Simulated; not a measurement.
A plane-wave DFT run (scalar-relativistic PAW potentials unless the input names others): input and command.

```yaml
crystal:
  lattice:
    - [4.0125930548, 0.0, 0.0]
    - [-2.0062965274, 3.4750075205, 0.0]
    - [0.0, 0.0, 4.8887986672]
  atoms:
    - { symbol: Al, position: [0.0, 0.0, 0.0] }
    - { symbol: Al, position: [0.3333333333, 0.6666666667, 0.3527013911] }
    - { symbol: Al, position: [0.6666666667, 0.3333333333, 0.6472986089] }
    - { symbol: Cu, position: [0.3333333333, 0.6666666667, 0.8418707244] }
    - { symbol: Cu, position: [0.6666666667, 0.3333333333, 0.1581292756] }
basis:
  ecutwfc: 420
kpoints:
  mp_grid: { grid: [12, 12, 8] }
hamiltonian:
  xc: pbe
scf:
  max_iter: 60
output:
  forces: true
  eigenvalues: true
  stress: true
```

```bash
dft run input.yaml --threads 1 --pin off --max-ram 2560MiB --backend cpu --events-out ev --progress --plain --runs-dir out
```

What is wrong with this input?

The program refuses it, because of no occupation method (scf.occupations: {"method": "gaussian", "width": 0.1} → not typed). With the sound run's settings it is accepted.

Abridged log:
```
Error: YAML parse error: `scf.occupations.method` is required: fixed only where the cell keeps a band gap throughout the run, explicit beside scf.occupations.values (under evaluate: without them), else a smearing such as fermi_dirac (scf.occupations.width is optional; its entry in the input reference gives the default)
```